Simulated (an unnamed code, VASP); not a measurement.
## CaF2: VASP beside the unnamed code

The input INCAR:

```
SYSTEM = CaF2
PREC = Accurate
ENCUT = 520
EDIFF = 1E-6
ISMEAR = 0
SIGMA = 0.1
LREAL = .FALSE.
LASPH = .TRUE.
NELM = 150
ALGO = Fast
ISIF = 2
LWAVE = .FALSE.
LCHARG = .FALSE.
ISPIN = 2
MAGMOM = 0 0 -0.1
LORBIT = 11
GGA = PS
NBANDS = 23
```

File KPOINTS:

```
Automatic mesh
0
G
  2 2 4
  0 0 0
```

The input POSCAR:

```
CaF2
1.0
    3.7495730000      0.0000000000      0.0000000000
    0.0000000000      3.7495730000      0.0000000000
    0.0000000000      0.0000000000      3.0228940000
Ca F
1 2
Direct
    0.0000000000      0.0000000000      0.5000000000
    0.0000000000      0.5000000000      0.0000000000
    0.5000000000      0.0000000000      0.0000000000
```

Input for the unnamed code:

```yaml
crystal:
  lattice:
    - [3.749573, 0.0, 0.0]
    - [0.0, 3.749573, 0.0]
    - [0.0, 0.0, 3.022894]
  atoms:
    - { symbol: Ca, position: [0.0, 0.0, 0.5] }
    - { symbol: F, position: [0.0, 0.5, 0.0] }
    - { symbol: F, position: [0.5, 0.0, 0.0], spin: -0.1 }
basis:
  ecutwfc: 420
kpoints:
  mp_grid: { grid: [2, 2, 4] }
hamiltonian:
  xc: pbesol
scf:
  occupations: { method: gaussian, width: 0.1 }
  lower_state_search: "off"
output:
  forces: true
  stress: true
  eigenvalues: true
  populations: true
magnetization:
  spin_polarized: true
```

Alike in both runs: task single point; functional PBEsol; k mesh 2 × 2 × 4; occupations gaussian, width 0.1 eV; collinear spin.

|  | VASP | unnamed code |
| --- | --- | --- |
| version | VASP 6.6.1 | unnamed code |
| potentials or method | VASP PAW PBE potentials, release 64 (Ca_sv, F) | scalar-relativistic, plane waves, PAW |
| plane-wave cutoff (eV) | 520 | 420 |
| valence electrons in the cell | 24 | 24 |

```csv
,VASP,unnamed code,unnamed code less VASP
gap on the k mesh at the Fermi level (eV),5.02,5.03,+0.015
least direct gap on the mesh (eV),5.62,5.63,+0.014
pressure (GPa),-3.6,-3.8,-0.16
largest component of the traceless stress (GPa),0.01,0.15,+0.139
net moment per atom (μB),0.00,0.00,0.000
```

The unnamed code warned: «seeded_moment_not_kept».

Caveats: the k mesh is coarse (spacing up to 0.84 Å⁻¹), so the values aren't converged; the PAW data sets were made with another functional, which shifts forces and pressure a little (VASP). A k mesh can miss the band edges. PBEsol gaps usually lie below the measured ones, often by a third to a half.

Cost of the runs:

|  | VASP | unnamed code |
| --- | --- | --- |
| wall time | not given | 4.7 s |
| run on | 1 core | 1 thread |
| processor | Intel Xeon Platinum 8375C (Ice Lake) | not recorded |
| launch command | `mpirun -np 1 vasp_std > vasp.out` | `dft run input.yaml --threads 1 --pin off --max-ram 1331MiB --backend cpu --events-out ev --progress --plain --runs-dir out` |

Each run was timed once on a host shared with other jobs, which can slow it. A run may also have computed things that aren't shown. The unnamed code was a development build. These times show the scale of the cost.
